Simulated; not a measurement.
## NaNb2CS2 as an electrode: from total energies to capacity

Computed with DFT PBE+D3(BJ), scalar-relativistic, plane waves, PAW.

Cutoff 420 eV; k points 12×12×4 on the computed 5-atom cell (Γ-centred); Gaussian smearing, width 0.10 eV; no spin polarisation for the host; each changed cell takes a mesh and smearing chosen by its own gap and starts from the host's moments or customary ones, or runs without spin. Cells and atoms are relaxed to the nearest stationary point that keeps the symmetry of their start (forces under 0.02 to 0.04 eV/Å, stress under 0.1 to 0.2 GPa); energies are at zero smearing, without zero-point or thermal terms.

Relaxed Nb2CS2, the empty host:

```xyz
5
Lattice="3.2480 0.0000 0.0000 -1.6240 2.8128 0.0000 0.0000 0.0000 8.4543" Properties=species:S:1:pos:R:3 pbc="T T T"
Nb    0.0000    1.8752    1.1910
Nb    1.6240    0.9376    7.2634
C     0.0000    0.0000    0.0000
S     0.0000    1.8752    5.6279
S     1.6240    0.9376    2.8264
```

With Na put in and relaxed:

```
CELL_PARAMETERS angstrom
3.34061 0.00000 0.00000
-1.67030 2.89305 0.00000
0.00000 0.00000 9.39239
ATOMIC_POSITIONS crystal
Nb 0.33333 0.66667 0.11925
Nb 0.66667 0.33333 0.88075
C 0.00000 0.00000 0.00000
S 0.33333 0.66667 0.70567
S 0.66667 0.33333 0.29433
Na 0.00000 0.00000 0.50000
```

The cell NaNb2CS2 (90.8 Å³, 284.9 g/mol) and the cell Nb2CS2 (77.2 Å³) differ by 1 Na. Moving that ion from the filled cell into Na metal costs E(emptied) + 1 E(Na) − E(filled) = 1.676 eV.

Problem. Work out the mean voltage, the capacity and the energy density of the active material.

Solution. Each Na carries 1 electron, so V = 1.676 eV / (1 × 1 e) = 1.68 V against Na/Na⁺; entropy and pV terms between solids usually shift this by less than 0.1 V. With F/3.6 = 26,801 mAh/mol the capacity per mass of the filled compound is 26,801 × 1 / 284.9 = 94 mAh/g, and per volume 26,801 × 1 / (0.6022 × 90.77) = 490 mAh/cm³. Times the voltage: 158 Wh/kg and 822 Wh/L against Na metal; that mass already holds the cycled Na, while the volume of the plated metal, any excess of it and all inactive parts aren't counted. The cell shrinks by 14.9 % on emptying. These are ideal figures for a topotactic reaction: kinetics, other orderings and break-up into other phases aren't tested.

Cost: 3 runs of about 10 core-minutes in all, on Arm Neoverse V1 (shared hosts).